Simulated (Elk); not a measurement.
# Eigenvalues along a path: LuP, speed of light × 100

```
Lu P
1.0
     0.00000    2.76186    2.76186
     2.76186    0.00000    2.76186
     2.76186    2.76186    0.00000
Lu P
1 1
Direct
  0.00000 0.00000 0.00000
  0.50000 0.50000 0.50000
```

The cell is Materials Project entry mp-10192, used as a structure alone.

All numbers are LDA results (non-relativistic) from Elk 11.2.3 (with local patches), with a Γ-centred 10×10×10 k mesh, Fermi–Dirac smearing of 0.054 eV, R·Kmax = 7.5, lmax = 8, sphere radii Lu 2.77, P 2.18 bohr, no spin polarisation. Methods: all-electron APW+lo with Dirac cores.

This run: speed of light scaled by 100.

The speed of light is scaled for the sake of the experiment: × 100 is the non-relativistic limit, where spin–orbit splittings vanish.

Elk's basis wasn't converged run by run.

Path points, in fractions of the reciprocal vectors: Γ (0.000, 0.000, 0.000), X (0.500, 0.000, 0.500), U (0.625, 0.250, 0.625), K (0.375, 0.375, 0.750), L (0.500, 0.500, 0.500), W (0.500, 0.250, 0.750). The distance column jumps between branches of the path. Levels in eV from the Fermi level; bands 2 to 21, counted from the lowest band of the run. The gap is zero.

```
# k(1/Å) point b2 b3 b4 b5 b6 b7 b8 b9 b10 b11 b12 b13 b14 b15 b16 b17 b18 b19 b20 b21
0.000 Γ -23.84 -23.84 -23.84 -10.52 -8.98 -8.98 -8.98 -8.98 -8.95 -8.95 -8.95 0.64 0.64 0.64 1.33 1.33 1.33 2.13 2.13 5.16
0.162 - -23.85 -23.84 -23.84 -10.43 -8.98 -8.98 -8.98 -8.98 -8.95 -8.95 -8.95 -0.30 0.27 0.27 1.18 1.88 1.88 2.19 2.95 5.61
0.325 - -23.89 -23.85 -23.85 -10.19 -8.98 -8.98 -8.98 -8.97 -8.96 -8.96 -8.96 -1.54 -0.16 -0.16 0.80 2.33 2.80 2.80 3.78 6.96
0.487 - -23.94 -23.87 -23.87 -9.89 -8.98 -8.97 -8.97 -8.96 -8.96 -8.96 -8.95 -2.50 -0.43 -0.43 0.34 2.56 3.79 3.79 4.40 8.75
0.650 - -23.99 -23.89 -23.89 -9.62 -8.97 -8.97 -8.97 -8.96 -8.96 -8.96 -8.92 -3.01 -0.57 -0.57 -0.10 2.83 4.65 4.65 4.99 8.79
0.812 - -24.03 -23.91 -23.91 -9.47 -8.97 -8.97 -8.97 -8.97 -8.96 -8.96 -8.92 -3.06 -0.59 -0.59 -0.44 3.09 5.12 5.12 5.49 7.15
0.975 - -24.06 -23.92 -23.92 -9.41 -8.97 -8.97 -8.97 -8.97 -8.96 -8.96 -8.94 -2.84 -0.66 -0.57 -0.57 3.28 5.21 5.21 5.29 6.58
1.138 X -24.06 -23.93 -23.93 -9.40 -8.97 -8.97 -8.97 -8.97 -8.96 -8.96 -8.96 -2.70 -0.74 -0.56 -0.56 3.35 4.92 5.19 5.19 6.69
1.272 - -24.06 -23.94 -23.93 -9.37 -8.97 -8.97 -8.97 -8.97 -8.96 -8.96 -8.95 -2.69 -1.33 -0.71 -0.02 3.64 5.06 5.11 5.17 6.77
1.406 - -24.05 -23.96 -23.92 -9.30 -8.97 -8.97 -8.97 -8.97 -8.96 -8.96 -8.91 -2.65 -2.05 -1.07 0.63 4.38 4.89 5.10 5.24 7.14
1.540 U -24.03 -23.99 -23.91 -9.24 -8.97 -8.97 -8.97 -8.97 -8.96 -8.96 -8.82 -2.74 -2.58 -1.45 1.40 4.53 4.95 5.18 5.40 7.80
2.236 K -24.03 -23.99 -23.91 -9.24 -8.97 -8.97 -8.97 -8.97 -8.96 -8.96 -8.82 -2.74 -2.58 -1.45 1.40 4.53 4.95 5.18 5.40 7.80
2.387 - -24.02 -24.00 -23.89 -9.21 -8.97 -8.97 -8.97 -8.96 -8.96 -8.96 -8.70 -3.34 -2.45 -1.79 2.46 4.02 4.65 4.87 6.74 7.99
2.538 - -24.03 -23.96 -23.88 -9.23 -8.97 -8.97 -8.97 -8.96 -8.96 -8.96 -8.68 -3.61 -2.23 -1.97 3.44 3.66 4.23 4.45 7.05 8.18
2.689 - -24.03 -23.93 -23.86 -9.33 -8.97 -8.97 -8.97 -8.96 -8.96 -8.96 -8.78 -3.45 -1.95 -1.91 2.87 3.72 3.94 4.60 6.32 8.71
2.839 - -23.99 -23.90 -23.85 -9.57 -8.98 -8.97 -8.97 -8.97 -8.96 -8.96 -8.89 -2.91 -1.72 -1.49 2.35 3.20 3.40 4.14 7.05 7.17
2.990 - -23.94 -23.87 -23.84 -9.91 -8.98 -8.98 -8.97 -8.96 -8.96 -8.96 -8.95 -2.09 -1.28 -0.97 1.92 2.68 2.77 3.45 5.59 7.31
3.141 - -23.89 -23.85 -23.84 -10.23 -8.98 -8.98 -8.98 -8.97 -8.96 -8.96 -8.95 -1.10 -0.65 -0.37 1.60 2.16 2.18 2.92 4.12 6.42
3.292 - -23.85 -23.84 -23.84 -10.44 -8.98 -8.98 -8.98 -8.98 -8.96 -8.95 -8.95 -0.05 0.11 0.25 1.40 1.67 1.68 2.42 2.84 5.52
3.443 Γ -23.84 -23.84 -23.84 -10.52 -8.98 -8.98 -8.98 -8.98 -8.95 -8.95 -8.95 0.64 0.64 0.64 1.33 1.33 1.33 2.13 2.13 5.16
3.607 - -23.86 -23.84 -23.84 -10.43 -8.98 -8.98 -8.98 -8.98 -8.95 -8.95 -8.95 -0.11 0.10 0.10 1.52 1.52 1.73 2.75 2.75 5.57
3.771 - -23.91 -23.84 -23.84 -10.17 -8.98 -8.98 -8.98 -8.97 -8.96 -8.96 -8.95 -1.28 -0.66 -0.66 1.90 1.90 2.06 3.93 3.93 6.50
3.935 - -23.98 -23.85 -23.85 -9.79 -8.98 -8.97 -8.97 -8.96 -8.96 -8.95 -8.94 -2.43 -1.31 -1.31 2.39 2.46 2.46 5.26 5.26 7.24
4.099 - -24.05 -23.86 -23.86 -9.42 -8.98 -8.97 -8.97 -8.96 -8.96 -8.95 -8.83 -3.44 -1.79 -1.79 2.85 3.17 3.17 6.60 6.60 6.78
4.264 - -24.09 -23.86 -23.86 -9.24 -8.97 -8.97 -8.97 -8.96 -8.96 -8.95 -8.58 -4.18 -2.08 -2.08 3.53 3.91 3.91 5.64 7.60 7.60
4.428 L -24.11 -23.87 -23.87 -9.20 -8.97 -8.97 -8.97 -8.96 -8.96 -8.95 -8.44 -4.47 -2.18 -2.18 4.26 4.28 4.28 4.71 7.66 7.66
4.562 - -24.11 -23.88 -23.87 -9.20 -8.97 -8.97 -8.97 -8.96 -8.96 -8.95 -8.46 -4.38 -2.19 -2.14 3.76 4.22 4.59 4.93 7.53 7.55
4.696 - -24.09 -23.90 -23.88 -9.20 -8.97 -8.97 -8.97 -8.96 -8.96 -8.96 -8.53 -4.14 -2.23 -2.05 3.39 3.85 4.58 5.68 7.06 7.29
4.830 - -24.07 -23.93 -23.89 -9.20 -8.97 -8.97 -8.97 -8.96 -8.96 -8.96 -8.63 -3.76 -2.29 -1.95 3.16 3.36 4.71 6.11 6.32 7.40
4.964 - -24.04 -23.96 -23.91 -9.21 -8.97 -8.97 -8.97 -8.96 -8.96 -8.96 -8.71 -3.30 -2.34 -1.91 3.03 3.04 4.83 5.53 5.90 8.29
5.098 - -24.01 -23.99 -23.93 -9.22 -8.97 -8.97 -8.97 -8.97 -8.96 -8.96 -8.78 -2.81 -2.38 -2.04 2.95 3.00 4.57 5.19 5.62 9.39
5.232 W -24.00 -24.00 -23.94 -9.22 -8.97 -8.97 -8.97 -8.97 -8.96 -8.96 -8.80 -2.39 -2.39 -2.34 3.00 3.00 4.28 5.20 5.51 10.31
5.374 - -24.02 -23.97 -23.94 -9.24 -8.97 -8.97 -8.97 -8.97 -8.96 -8.96 -8.83 -2.55 -2.14 -2.13 1.98 3.95 4.21 5.20 5.52 8.72
5.517 - -24.04 -23.95 -23.93 -9.29 -8.97 -8.97 -8.97 -8.97 -8.96 -8.96 -8.90 -2.64 -1.77 -1.57 1.00 4.00 4.67 5.20 5.42 7.38
5.659 - -24.06 -23.93 -23.93 -9.36 -8.97 -8.97 -8.97 -8.97 -8.96 -8.96 -8.95 -2.68 -1.28 -0.90 0.12 3.62 5.07 5.09 5.19 6.79
5.801 X -24.06 -23.93 -23.93 -9.40 -8.97 -8.97 -8.97 -8.97 -8.96 -8.96 -8.96 -2.70 -0.74 -0.56 -0.56 3.35 4.92 5.19 5.19 6.69
```

The Elk run behind this (2 atoms in its input) took 20 s of wall time on one thread of Intel Xeon 6975P-C (Granite Rapids). Launch command: `OMP_NUM_THREADS=1 elk`. The host was shared with other jobs.
